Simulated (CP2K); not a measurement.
Write the native input for CP2K 2026.2 that does the following.

| Property | Result |
| --- | --- |
| Task | relaxation of cell and atoms |
| Functional | LDA |
| Potentials or basis | GTH_POTENTIALS Pd GTH-PADE-q18, Cu GTH-PADE-q11; TZVP-MOLOPT-PBE-GTH basis |
| Density cutoff | 6803 eV |
| k mesh | 8 × 8 × 5 |
| Occupations | fermi-dirac, width 0.05 eV |
| Spin | no spin polarisation |
| Target pressure | 5 GPa |
| SCF solver | diagonalisation with k points |
| Quickstep method | GPW |
| EPS_DEFAULT | 1.0E-9 |
| EPS_SCF | 1.0E-6 |
| MAX_SCF | 100 |
| SCF_GUESS | ATOMIC |
| Mesh centred on Gamma | yes |
| CHOLESKY | OFF |
| EPS_EIGVAL | 1.0E-7 |
| MIXING METHOD | BROYDEN_MIXING |
| MIXING ALPHA | 0.4 |
| NBUFFER | 8 |
| NGRIDS | 5 |
| EXTRAPOLATION | USE_PREV_P |
| Basis sets | Pd TZVP-MOLOPT-PBE-GTH-q18, Cu TZVP-MOLOPT-PBE-GTH-q11 |
| Potentials | Pd GTH-PADE-q18 of GTH_POTENTIALS, Cu GTH-PADE-q11 of GTH_POTENTIALS |
| ADDED_MOS | [16] |
| Optimiser | BFGS |
| Most steps | 40 |
| KEEP_SPACE_GROUP | yes |
| Force threshold (eV/A) | 0.05 eV/Å |
| PRESSURE_TOLERANCE (bar) | 200 bar |
| Target pressure (GPa) | 5 GPa |
| REL_CUTOFF (Ry) | 60 Ry |
| MIXING BETA (1/bohr) | 1.5 1/bohr |
| CUTOFF of the grids | 500 Ry |

CuPd:

```
CELL_PARAMETERS angstrom
2.67001 0.00000 0.00000
-0.94546 2.49701 0.00000
0.00000 0.00000 4.18800
ATOMIC_POSITIONS crystal
Pd 0.50000 0.50000 0.50000
Cu 0.00000 0.00000 0.00000
```

The cell comes from a database or a generator and needn't be the stable form of this composition.

The input as run:

cupd_vcrelax.inp

```
&GLOBAL
  PROJECT cupd_vcrelax
  RUN_TYPE CELL_OPT
  PRINT_LEVEL LOW
&END GLOBAL
&FORCE_EVAL
  METHOD QS
  STRESS_TENSOR ANALYTICAL
  &DFT
    BASIS_SET_FILE_NAME BASIS_MOLOPT_UZH
    POTENTIAL_FILE_NAME GTH_POTENTIALS
    &MGRID
      CUTOFF 500
      REL_CUTOFF 60
      NGRIDS 5
    &END MGRID
    &QS
      METHOD GPW
      EPS_DEFAULT 1.0E-9
      EXTRAPOLATION USE_PREV_P
    &END QS
    &KPOINTS
      SCHEME MONKHORST-PACK 8 8 5
      GAMMA_CENTERED T
    &END KPOINTS
    &SCF
      SCF_GUESS ATOMIC
      EPS_SCF 1.0E-6
      MAX_SCF 100
      ADDED_MOS 16
      CHOLESKY OFF
      EPS_EIGVAL 1.0E-7
      &DIAGONALIZATION ON
        ALGORITHM STANDARD
      &END DIAGONALIZATION
      &MIXING ON
        METHOD BROYDEN_MIXING
        ALPHA 0.4
        BETA 1.5
        NBUFFER 8
      &END MIXING
      &SMEAR ON
        METHOD FERMI_DIRAC
        ELECTRONIC_TEMPERATURE [K] 580.226
      &END SMEAR
    &END SCF
    &XC
      &XC_FUNCTIONAL
        &LDA_X
        &END LDA_X
        &LDA_C_PW
        &END LDA_C_PW
      &END XC_FUNCTIONAL
    &END XC
    &PRINT
      &KPOINTS ON
      &END KPOINTS
      &MULLIKEN ON
        &EACH
          CELL_OPT 0
        &END EACH
        ADD_LAST NUMERIC
      &END MULLIKEN
      &MO ON
        ENERGIES T
        OCCUPATION_NUMBERS T
        &EACH
          QS_SCF 0
          CELL_OPT 0
        &END EACH
        ADD_LAST NUMERIC
      &END MO
    &END PRINT
  &END DFT
  &SUBSYS
    &CELL
      ABC 2.6700109374 2.6700109374 4.1879990000
      ALPHA_BETA_GAMMA 90.0000000000 90.0000000000 110.7385686979
      PERIODIC XYZ
    &END CELL
    &COORD
      SCALED
      Pd  0.5000000000 0.5000000000 0.5000000000
      Cu  0.0000000000 0.0000000000 0.0000000000
    &END COORD
    &KIND Pd
      BASIS_SET TZVP-MOLOPT-PBE-GTH-q18
      POTENTIAL GTH-PADE-q18
    &END KIND
    &KIND Cu
      BASIS_SET TZVP-MOLOPT-PBE-GTH-q11
      POTENTIAL GTH-PADE-q11
    &END KIND
    &PRINT
      &ATOMIC_COORDINATES ON
      &END ATOMIC_COORDINATES
      &CELL ON
      &END CELL
    &END PRINT
  &END SUBSYS
  &PRINT
    &FORCES ON
    &END FORCES
    &STRESS_TENSOR ON
    &END STRESS_TENSOR
  &END PRINT
&END FORCE_EVAL
&MOTION
  &CELL_OPT
    OPTIMIZER BFGS
    MAX_ITER 40
    MAX_FORCE [eV*angstrom^-1] 0.05
    RMS_FORCE [eV*angstrom^-1] 0.05
    MAX_DR 1.0E-2
    RMS_DR 1.0E-2
    EXTERNAL_PRESSURE [bar] 50000.0
    PRESSURE_TOLERANCE [bar] 200
    KEEP_SPACE_GROUP T
  &END CELL_OPT
  &PRINT
    &TRAJECTORY ON
    &END TRAJECTORY
    &CELL ON
    &END CELL
    &FORCES ON
    &END FORCES
    &STRESS ON
    &END STRESS
    &RESTART OFF
    &END RESTART
    &RESTART_HISTORY OFF
    &END RESTART_HISTORY
  &END PRINT
&END MOTION
```

Potentials or basis: GTH_POTENTIALS Pd GTH-PADE-q18, Cu GTH-PADE-q11; TZVP-MOLOPT-PBE-GTH basis.

Launch:

```sh
$ OMP_NUM_THREADS=1 cp2k.psmp -i cupd_vcrelax.inp -o cupd_vcrelax.out
```

Results of the run:

```
Relaxed volume                                         : 12.50 Å³/atom
Relaxed cell                                           : a = 2.574 Å, b = 2.579 Å, c = 4.183 Å, α = 90.00°, β = 90.00°, γ = 115.78°
Space group after relaxing (to 0.05 Å)                 : Cmmm (No. 65)
Energy change on relaxing (the enthalpy is what falls) : -64.6 meV/atom
Ionic steps                                            : 22
Pressure after relaxing                                : 5.0 GPa
Band gap on the k mesh                                 : none (metal or under the smearing width)
Mulliken charges                                       : Pd +0.01; Cu -0.01 e
```

Caveat: Mulliken charges move with the basis; the basis of atomic orbitals isn't converged, which shifts pressures, moduli and gaps.

It took 42 min on 1 thread of Arm Neoverse V2 (shared host), peak memory 0.53 GiB.
